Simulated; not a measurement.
## CaHBr: competing structures

Theory: DFT PBE, scalar-relativistic, plane waves, PAW. Settings: cutoff 420 eV, Γ-centred meshes spaced at most about 0.3 Å⁻¹ (2π included), Gaussian smearing. No spin polarisation.

Formation energies are uncorrected and refer to the elements' standard structures at the same level (H₂ as a molecule). The references include crystalline Br.

These are static total energies at zero pressure. Only the structures computed here compete, so a lower one can exist. No dispersion correction is applied, so the spacing and binding between layers, chains or molecules are poorly described (P4/nmm), and this can change margins and order among such cells. Kohn–Sham gaps at this level usually fall short of measured ones. The reference form of Br is held partly by dispersion forces, which this level lacks. With hydrogen, zero-point motion can shift formation energies by some tens of meV/atom.

Invented guesses and database cells were relaxed alike, and ends that match in structure were merged. ΔE counts from the first row. Coordination counts Br or H atoms around Ca (for each partner element, those within 1.25 times its shortest distance or 1.15 times the sum of covalent radii, where it is the nearest in units of that sum or under 1.3; a plus sign parts groups by distance over the sum of covalent radii; a slash parts the counts of unlike sites). The ends were matched against large subsets of the Crystallography Open Database and the Materials Project, so a missing match doesn't prove that a structure is unreported.

```csv
#,reached from,type and space group,atoms,Å³/atom,coordination,ΔE (meV/atom),gap on mesh (eV),in databases
1,a cell as deposited in COD,P4/nmm (No. 129),6,22.2,Ca 8,0,4.22,COD
2,LaAlGe type (I4_1md),I4_1md (No. 109),6,22.3,Ca 3+4,311,2.48,no match
3,ordered mixture on the anion sites of fluorite,P4_2/mmc (No. 131),6,24.2,Ca 4,337,2.16,no match
4,LiCaPb type (P-6m2),P-6m2 (No. 187),9,23.3,Ca 4/5,575,1.44,no match
5,CrCoGe type (P6_3/mmc),P6_3/mmc (No. 194),6,20.0,Ca 6,776,0.46,no match
```

The lowest: Space group P4/nmm (No. 129), tetragonal, a = 3.834 Å, c = 9.045 Å. Ca is surrounded by 4 H at 2.31 Å and 4 Br at 3.04 Å; around H lie 4 Ca at 2.31 Å, 4 H at 2.71 Å and 4 Br at 3.29 Å; Br has 4 Ca at 3.04 Å and 4 H at 3.29 Å. Its energy over the elements is −1.344 eV/atom. It is a structure that the Crystallography Open Database (COD) lists.

Space group P4/nmm:1 (No. 129). a = 3.834 Å, b = 3.834 Å, c = 9.045 Å, α = 90.00°, β = 90.00°, γ = 90.00°
| atom | site | symmetry | x | y | z |
| --- | --- | --- | --- | --- | --- |
| Ca | 2c | 4mm | 0.0000 | 0.5000 | 0.1433 |
| H | 2a | -4m2 | 0.0000 | 0.0000 | 0.0000 |
| Br | 2c | 4mm | 0.0000 | 0.5000 | 0.7048 |

The second: Space group I4_1md (No. 109), tetragonal, a = 3.614 Å, c = 20.523 Å. Around Ca lie 4 H at 2.57 Å and 3 Br at 2.87–2.89 Å; around H lie 4 Ca at 2.57 Å, 2 Br at 3.14 Å, 4 H at 3.61 Å and 4 Br at 3.62 Å; around Br lie 3 Ca at 2.87–2.89 Å, 2 H at 3.14 Å, 4 Br at 3.61 Å and 4 H at 3.62 Å. Counting Br or H atoms around Ca, the first has Ca 8 and the second has Ca 3+4. Cells relaxed within their symmetry can be saddle points. Some candidate types were left out of the draw beforehand, so a known form may be missing.
